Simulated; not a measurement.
A 6-atom cell of LuOBr from a published structure at its r2SCAN+rVV10 geometry, run at 3 levels of theory. No magnetic order; the structure comes from an open crystallographic database, the properties from the calculation.

The PBE+SOC input:
```yaml
crystal:
  lattice:
    - [3.7434034823, 0.0, 0.0]
    - [0.0, 3.7434034823, 0.0]
    - [0.0, 0.0, 8.2920329667]
  atoms:
    - { symbol: Lu, position: [0.0, 0.5, 0.3664769905] }
    - { symbol: Lu, position: [0.5, 0.0, 0.6335230095] }
    - { symbol: Br, position: [0.5, 0.0, 0.1698714917] }
    - { symbol: Br, position: [0.0, 0.5, 0.8301285083] }
    - { symbol: O, position: [0.0, 0.0, 0.5] }
    - { symbol: O, position: [0.5, 0.5, 0.5] }
kpoints:
  mp_grid: { grid: [8, 8, 4] }
  band_path:
    path:
      - [0.0, 0.0, 0.0]
      - [0.0, 0.5, 0.0]
      - [0.5, 0.5, 0.0]
      - [0.0, 0.0, 0.5]
      - [0.0, 0.5, 0.5]
      - [0.5, 0.5, 0.5]
      - [0.0, 0.0, -0.078125]
    npoints: 1
hamiltonian:
  xc: pbe
scf:
  occupations: { method: fixed }
  n_extra_bands: 10
magnetization:
  noncollinear: true
  spin_orbit: true
output:
  forces: true
  stress: true
  eigenvalues: true
```

Main results, then, where recorded, the levels near the gap in eV from the Fermi energy (columns number the bands from 0), one row a point of the path (Γ, X, M, Z, R, A, Γ–Z (0.16)):
```
Crystal: 6 atoms, lattice volume = 116.197 Å³
Symmetry: 16 space group operations + 16 with time reversal
Magnetic group: BNS 129.412 (UNI 1072)
```
```
Basis set: ecut = 420 eV, 2283 PW (Γ)
k-points: 45 of 256
SCF converged after 11 iterations
Free energy (F): -36212.944920 eV
Fermi energy:    8.562351 eV
--- Forces (eV/Å), atoms counted from 1 ---
  atom   1  Lu      0.00000      0.00000    -0.23071
  atom   2  Lu      0.00000      0.00000      0.23071
  atom   3  Br      0.00000      0.00000    -0.09773
  atom   4  Br      0.00000      0.00000      0.09773
  atom   5  O       0.00000      0.00000      0.00000
  atom   6  O       0.00000      0.00000      0.00000
--- Stress (GPa, compression-positive) ---
        3.457009       0.000000       0.000000
        0.000000       3.457009       0.000000
        0.000000       0.000000       3.411960
  P = ⅓ Tr σ = 3.4420 GPa (34.420 kbar)
```
```tsv
band_68	band_69	band_70	band_71	band_72	band_73	band_74	band_75	band_76	band_77	band_78	band_79	band_80	band_81
-0.816	-0.816	-0.398	-0.398	-0.056	-0.056	0.000	0.000	4.078	4.078	4.199	4.199	5.326	5.326
-1.064	-1.064	-1.064	-1.064	-0.504	-0.504	-0.504	-0.504	5.468	5.468	5.468	5.468	5.867	5.867
-0.951	-0.951	-0.951	-0.951	-0.655	-0.655	-0.655	-0.655	4.714	4.714	4.714	4.714	6.236	6.236
-0.742	-0.742	-0.469	-0.469	-0.419	-0.419	-0.266	-0.266	4.302	4.302	4.621	4.621	5.478	5.478
-0.832	-0.832	-0.832	-0.832	-0.471	-0.471	-0.471	-0.471	5.381	5.381	5.381	5.381	6.089	6.089
-0.909	-0.909	-0.909	-0.909	-0.655	-0.655	-0.655	-0.655	4.742	4.742	4.742	4.742	6.130	6.130
-0.794	-0.794	-0.406	-0.406	-0.063	-0.063	-0.031	-0.031	4.074	4.074	4.242	4.242	5.334	5.334
```

PBE+SOC gives an indirect gap of 4.07 eV, from Γ to Γ–Z (0.16 of the way from Γ); the least direct gap is 4.08 eV at Γ. Least and direct gap differ so little that the kind isn't settled.

r2SCAN. Against the first input these blocks differ (the band path and keys that only write files left aside):
```yaml
hamiltonian:
  xc: r2scan
scf:
  occupations: { method: fixed }
  n_extra_bands: 5
```
(magnetization left out)

```
Basis set: ecut = 500 eV, 2959 PW (Γ)
k-points: 45 of 256
SCF converged after 8 iterations
Free energy (F): -36223.946534 eV
Fermi energy:    8.075700 eV
--- Forces (eV/Å), atoms counted from 1 ---
  atom   1  Lu      0.00000      0.00000    -0.00658
  atom   2  Lu      0.00000      0.00000      0.00658
  atom   3  Br      0.00000      0.00000    -0.00728
  atom   4  Br      0.00000      0.00000      0.00728
  atom   5  O       0.00000      0.00000      0.00000
  atom   6  O       0.00000      0.00000      0.00000
--- Stress (GPa, compression-positive) ---
        1.223667       0.000000       0.000000
        0.000000       1.223667       0.000000
        0.000000       0.000000       1.226587
  P = ⅓ Tr σ = 1.2246 GPa (12.246 kbar)
```
```tsv
band_34	band_35	band_36	band_37	band_38	band_39	band_40
-0.910	-0.097	-0.097	0.000	4.780	5.056	6.037
-0.992	-0.992	-0.448	-0.448	6.259	6.259	6.484
-0.907	-0.907	-0.598	-0.598	5.350	5.350	6.940
-0.565	-0.565	-0.264	-0.264	5.081	5.319	6.196
-0.707	-0.707	-0.440	-0.440	6.167	6.167	6.734
-0.844	-0.844	-0.598	-0.598	5.411	5.411	6.914
-0.869	-0.104	-0.104	-0.035	4.788	5.084	6.045
```

r2SCAN gives a direct gap of 4.78 eV at Γ. At this geometry r2SCAN finds +1.22 GPa, compression counted positive: its own equilibrium volume is larger.

Question: Another run on the same cell gave
```
Basis set: ecut = 420 eV, 2283 PW (Γ)
k-points: 12 of 32
hybrid outer 1: dexx = +2.452e0 eV, tail = 1.74e-1 eV
hybrid outer 2: dexx = +5.851e-3 eV, tail = 1.49e-3 eV, Δε = 1.28e-1 eV, ΔF = 2.72e-1 eV/Å
hybrid outer 3: dexx = +5.080e-5 eV, tail = 1.00e-5 eV, Δε = 1.32e-2 eV, ΔF = 3.20e-2 eV/Å
hybrid outer 4: dexx = +4.324e-7 eV, tail = 1.79e-7 eV, Δε = 2.49e-3 eV, ΔF = 5.92e-3 eV/Å
hybrid outer 5: dexx = +6.891e-9 eV, tail = 2.39e-9 eV, Δε = 9.70e-5 eV, ΔF = 1.32e-3 eV/Å
hybrid outer 6: dexx = +2.130e-10 eV, tail = 2.12e-10 eV, Δε = 1.85e-5 eV, ΔF = 2.21e-4 eV/Å
hybrid SCF converged: 6 outer / 27 inner (+4 warm-up)
Free energy (F): -35838.373889 eV
Fermi energy:    4.654490 eV
--- Forces (eV/Å), atoms counted from 1 ---
  atom   1  Lu      0.00000      0.00000    -0.22185
  atom   2  Lu      0.00000      0.00000      0.22185
  atom   3  Br      0.00000      0.00000    -0.31133
  atom   4  Br      0.00000      0.00000      0.31133
  atom   5  O       0.00000      0.00000      0.00000
  atom   6  O       0.00000      0.00000      0.00000
--- Stress (GPa, compression-positive) ---
        9.535424       0.000000       0.000000
        0.000000       9.535424       0.000000
        0.000000       0.000000       7.086944
  P = ⅓ Tr σ = 8.7193 GPa (87.193 kbar)
```
```tsv
band_34	band_35	band_36	band_37	band_38	band_39	band_40
-0.876	-0.161	-0.161	0.000	12.597	12.944	14.016
-1.192	-1.192	-0.312	-0.312	14.493	14.493	15.114
-1.991	-1.991	-1.109	-1.109	13.143	13.143	15.239
-0.585	-0.585	-0.408	-0.408	13.029	13.186	14.342
-0.898	-0.898	-0.308	-0.308	14.281	14.281	15.626
-2.033	-2.033	-1.065	-1.065	13.125	13.125	15.384
-0.864	-0.170	-0.170	-0.040	12.610	12.971	14.030
```
Which level of theory and mesh gave it?

Answer: It is Hartree-Fock, judged by the exchange loop and the size of the gap (a near hybrid could fit too), on 4×4×2; the blocks that differ from the first input, but for the band path:
```yaml
kpoints:
  mp_grid: { grid: [4, 4, 2] }
hamiltonian:
  xc: hf
scf:
  occupations: { method: fixed }
  n_extra_bands: 5
```
(magnetization left out)
Hartree-Fock gives a direct gap of 12.60 eV at Γ. The mean pressure at these positions is +8.7 GPa, compression counted positive. (The program warns that its thresholds are loose for a hybrid's stress.)

Small level splittings and stresses of the hybrids carry the error of their coarser meshes.

Totals of different functionals, or with and without spin-orbit coupling, can't be compared.

Only the levels marked +SOC include spin-orbit coupling.

The meshes of the hybrids are coarse, so their gaps aren't converged to the digits shown.

Timing: 6 timed runs behind this (inputs of 6 atoms) needed 12 to 52 s of wall time each (median 30 s), on 2 threads of AMD EPYC 7R13 (Zen 3), plus one NVIDIA H100 GPU for 2 of the runs. Among them: PBE band structure, 12 s on 2 threads; r2SCAN single point, 14 s on 2 threads; r2SCAN+rVV10 relaxation, 52 s on 2 threads. Launch command of the longest: `dft run input.yaml --threads 2 --pin off --max-ram 29491MiB --backend cpu --events-out ev --progress --plain --runs-dir out`. This isn't a like-for-like benchmark. The hosts were shared, so the times are rough. The program was a development build.
